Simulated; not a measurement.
Two states of NaTiS₂

```
CELL_PARAMETERS angstrom
1.73289 -1.00049 13.70724
-1.73289 1.00048 6.85362
1.73289 3.00145 0.00000
ATOMIC_POSITIONS crystal
Ti 0.00000 0.00000 0.00000
Ti 0.50000 0.00000 0.50000
Na 0.00000 0.50000 0.50000
Na 0.50000 0.50000 0.00000
S 0.27400 0.27400 0.00000
S 0.77400 0.27400 0.50000
S 0.22600 0.72600 0.50000
S 0.72600 0.72600 0.00000
```

Method: r2SCAN; PAW, plane waves to 500 eV, 3×6×5 Γ-centred mesh, fermi-dirac occupations (width 0.1 eV), atoms fixed.

State A: no moments (collinear spin). State B: Ti1 up, Ti2 up (collinear spin).

Compare the two self-consistent states.

State B is lower by 8.2 meV an atom at zero smearing; in free energy at this smearing B lies -5.1 meV an atom from A. So small a gap isn't resolved on this mesh where a state is a metal.

```csv
state,free energy (meV/atom),largest moment in a small sphere (μB),net moment (μB/cell),gap on mesh (eV),pressure (GPa),largest force (eV/Å)
A,5.1,0.00,0.00,metal,11.8,3.43
B,0.0,0.59,1.74,metal,12.7,3.37
```

Origin: a database entry at a rescaled volume. Caveats: forces this large suggest misplaced atoms in the database entry; the k mesh is coarse if the cell is a metal; atoms or cell far from equilibrium.

Cost: of two timed runs behind this (inputs of 8 atoms), the shorter took 2.3 min of wall time and the longer 3.8 min, on one thread (processor not recorded). The program was a development build.
